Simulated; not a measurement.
**Carriers in RbBr (Pm-3m)**

```yaml
crystal:
  lattice:
    - [4.12608, 0.00000, 0.00000]
    - [0.00000, 4.12608, 0.00000]
    - [0.00000, 0.00000, 4.12608]
  atoms:
    - { symbol: Rb, position: [0.00000, 0.00000, 0.00000] }
    - { symbol: Br, position: [0.50000, 0.50000, 0.50000] }
```

Conventional cell: a = 4.126 Å, b = 4.126 Å, c = 4.126 Å, α = 90.00°, β = 90.00°, γ = 90.00°. Rb (atom 1) has 8 Br at 3.57 Å as nearest neighbours. Br (atom 2) is surrounded by 8 Rb at 3.57 Å.

Unless marked otherwise, the numbers come from r²SCAN, all-electron LAPW, scalar-relativistic. k mesh 6×6×6, fixed occupations, basis error target 1 meV/atom. The cell was relaxed by PAW under this functional. The structure is one entry of a database and needn't be the stable phase.

Extrema are searched on a 10×10×10 mesh and refined by Newton steps; masses come from band slopes 0.005 Å⁻¹ away, 1/m* = (1/ħ²) d²E/dk², negative for holes (the finite step makes the lightest masses up to about 3 % heavy). k is in units of the reciprocal vectors.

(1) Where are the band edges, and is the gap direct?

(2) What are the electron masses at the edge?

(3) What are the hole masses at the edge?

(4) Along the Cartesian direction 010 the conduction slope is 0.116 eV·Å one step out. What is it four steps out, and what does that say?

(5) What electronic dielectric constant and refractive index follow from the same bands (independent particles)?

(6) What gap does PAW give in the same cell?

(7) Cells strained by ±0.5 % (all lengths, zz alone, equal engineering shears γ in yz, zx, xy; ions relaxed) give deformation potentials. How do the edge levels move, in eV per unit strain against the centre of the top valence set?

Results:

(1) The valence maximum lies at M (0.000, -0.500, -0.500) and the conduction minimum at Gamma (0.000, 0.000, 0.000), so the generalised Kohn-Sham gap of 4.829 eV is indirect; the least direct gap on the mesh is 4.983 eV. A further valence extremum at Gamma (0.000, 0.000, 0.000) lies 0.153 eV from the edge (1 equivalent point).

(2) The principal masses are 0.328, 0.328, 0.328 mₑ. One valley has a density-of-states mass (m₁m₂m₃)^(1/3) = 0.328; the direction-averaged conductivity mass 3/Σ(1/mᵢ) is 0.328 mₑ.

(3) The principal masses are 0.516, 3.78, 3.78 mₑ. One valley has a density-of-states mass (m₁m₂m₃)^(1/3) = 1.95; 3 valleys give N^(2/3) times that, 4.05; the direction-averaged conductivity mass 3/Σ(1/mᵢ) is 1.22 mₑ.

(4) 0.4632 eV·Å, 3.992 times the first; a parabola would give 4, so the band is nearly parabolic here.

(5) ε∞ = (2.92, 2.92, 2.92), so n ≈ √ε∞ = 1.71 (mean over directions) well under the gap and the normal reflectivity is ((n − 1)/(n + 1))² = 0.069. Local fields, left out here, lower ε∞ by several per cent.

(6) 4.829 eV, 0 meV from the LAPW value.

(7) 

```csv
point,k,side,bands,level (eV),d/dlnV,d/dε_zz,d/dγ,split/ε_zz,split/γ
Gamma,0.00 0.00 0.00,valence,3,-0.153,0.03,-1.46,0.00*,5.19,0.89
Gamma,0.00 0.00 0.00,conduction,1,4.830,-3.81,-5.30,0.00*,–,–
M,0.00 0.50 0.50,valence,1,0.000,0.00,0.00,0.00,–,–
M,0.00 0.50 0.50,conduction,1,5.927,-0.46,-2.69,0.00,–,–
M,0.50 0.50 0.00,valence,1,0.000,0.00,-4.49,0.00,–,–
M,0.50 0.50 0.00,conduction,1,5.927,-0.46,-0.48,0.00,–,–
R,-0.50 -0.50 -0.50,valence,3,-1.340,2.44,0.94,0.00,1.57,0.57
X,0.00 -0.50 0.00,valence,2,-0.222,0.48,-1.65,0.00*,6.13,3.07
X,0.00 -0.50 0.00,conduction,1,7.458,-0.28,-0.97,0.00*,–,–
X,0.00 0.00 -0.50,valence,2,-0.222,0.48,0.24,0.00*,0.00,3.07
X,0.00 0.00 -0.50,conduction,1,7.458,-0.28,-3.39,0.00*,–,–
```

Sets with another level within 0.15 eV are left out, since it mixes in under strain; the reference set stays in any case. Entries marked * vanish by symmetry to first order; what they show is the residue of the finite step. These cells use a basis error target of 0.5 meV/atom.

Caveats: no spin-orbit coupling on heavy atoms; semilocal gaps are low, and what follows the gap (onsets, screening, light masses) shifts with it; without spin-orbit coupling, bands that meet at the valence top are not the light and heavy holes of experiment; the frozen-core PAW files of the compared runs were fitted under PBE, their cores solved anew for this functional.

Cost: 12 timed runs behind this (inputs of 2 atoms) took 7.3 to 59 s of wall time each (median 14 s), on one thread of Arm Neoverse V2. Of these: r2SCAN band structure, 59 s. Launch command: `dft run input.yaml --threads 1 --pin off --max-ram 3072MiB --backend cpu --events-out ev --progress --plain --runs-dir out`. The hosts were shared, and the program was a development build.
